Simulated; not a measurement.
Input of a run:

input.yaml

```yaml
crystal:
  lattice:
    - [0.0, 3.14647, 3.14647]
    - [3.14647, 0.0, 3.14647]
    - [3.14647, 3.14647, 0.0]
  atoms:
    - { symbol: K, position: [0.0, 0.0, 0.0] }
    - { symbol: Cl, position: [0.5, 0.5, 0.5] }
kpoints:
  mp_grid: { grid: [7, 7, 7] }
  band_path:
    path:
      - [0.0, 0.0, 0.0]
      - [0.5, 0.0, 0.5]
      - [0.5, 0.25, 0.75]
      - [0.375, 0.375, 0.75]
      - [0.0, 0.0, 0.0]
      - [0.5, 0.5, 0.5]
      - [0.625, 0.25, 0.625]
      - [0.5, 0.25, 0.75]
    npoints: 8
scf:
  occupations: { method: fermi_dirac, width: 0.05 }
hamiltonian:
  xc: r2scan
  pseudopotentials: { kind: all_electron, lapw: { basis_error: 0.001 } }
output:
  forces: true
  stress: true
  eigenvalues: true
```

Potentials or basis: all-electron LAPW, scalar-relativistic.

Launch:

```console
$ dft run input.yaml --threads 1 --pin off --max-ram 3072MiB --backend cpu --events-out ev --progress --plain --runs-dir out
```

(1) Predict the band gap on the k mesh.

(2) What does it give for the band gap along the path?

(3) Predict the pressure.

## Answers

(1) 5.83 eV, direct.

(2) 5.83 eV, direct.

(3) 0.0 GPa.

**Experimental background.**

A printed reference work, monograph reports, for a bulk crystal of KCl: band gap 8.68 eV.

Against the measured gap of KCl, 8.68 eV (a printed reference work, monograph), the calculated 5.83 eV is off by -2.85 eV. The value is that of r2SCAN, without temperature or zero-point motion.

Cost: the r2SCAN band structure behind this (2 atoms in its input) took 5.4 s (wall time) on one thread of Arm Neoverse V2, with a peak memory of 0.28 GiB. The host was shared, so the time is rough. The program was a development build.
